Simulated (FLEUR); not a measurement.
MnRh under changes of volume

One of the cells (14.103 Å³/atom); the others are scaled copies at fixed shape and fractional positions:

```
CELL_PARAMETERS angstrom
3.04400 0.00000 0.00000
0.00000 3.04400 0.00000
0.00000 0.00000 3.04400
ATOMIC_POSITIONS crystal
Rh 0.50000 0.50000 0.50000
Mn 0.00000 0.00000 0.00000
```

```yaml
Program: FLEUR MaX-R8.1 (later development tree)
Functional: SCAN
Potentials_or_basis: all-electron
Basis: FLAPW
Kmax: 4.76 1/bohr
k_mesh: 9 × 9 × 9
Occupations: fermi-dirac, width 0.05 eV
Spin: collinear spin, ferromagnetic start
Starting_moments: "[0.601, 4.0] μB"
```

| volume (Å³/atom) | energy over the lowest point (meV/atom) | moment (μB per cell) |
| --- | --- | --- |
| 13.257 | 6.36 | 4.10 |
| 13.539 | 0.00 | 4.11 |
| 14.103 | ? | ? |
| 14.667 | 41.22 | 4.21 |
| 14.949 | 63.83 | 4.26 |

Task: What does the run at 14.103 Å³/atom give?

Result: Energy over the lowest point 9.59 meV/atom; moment 4.14 μB per cell.

Worked out: A Birch-Murnaghan fit of order 2 (a polynomial in V^(-2/3)) to the other rows has its minimum at 13.63 Å³/atom with B0 = V·E''(V) = 188 GPa. It gives 9.06 meV/atom at 14.103 Å³/atom, against the run's 9.59. A parabola through the other rows of the moment, of slope 0.0927 μB per Å³/atom there, gives 4.14 μB, against the run's 4.14.

Energies are extrapolated to zero smearing.

Caveats: the meta-GGA is that of a development version, with a GGA for the radial functions and cores and without core tails.

Time and hardware: 5 timed runs behind this (SCAN equation of state; inputs of 2 atoms) took 2 to 2.7 min of wall time each (median 2.4 min), on one thread of Arm Neoverse V1. Launch command: `inpgen -f crystal.txt -profile fastHighL; fleur_MPI -warn_only`. The hosts were shared, so the times are rough.
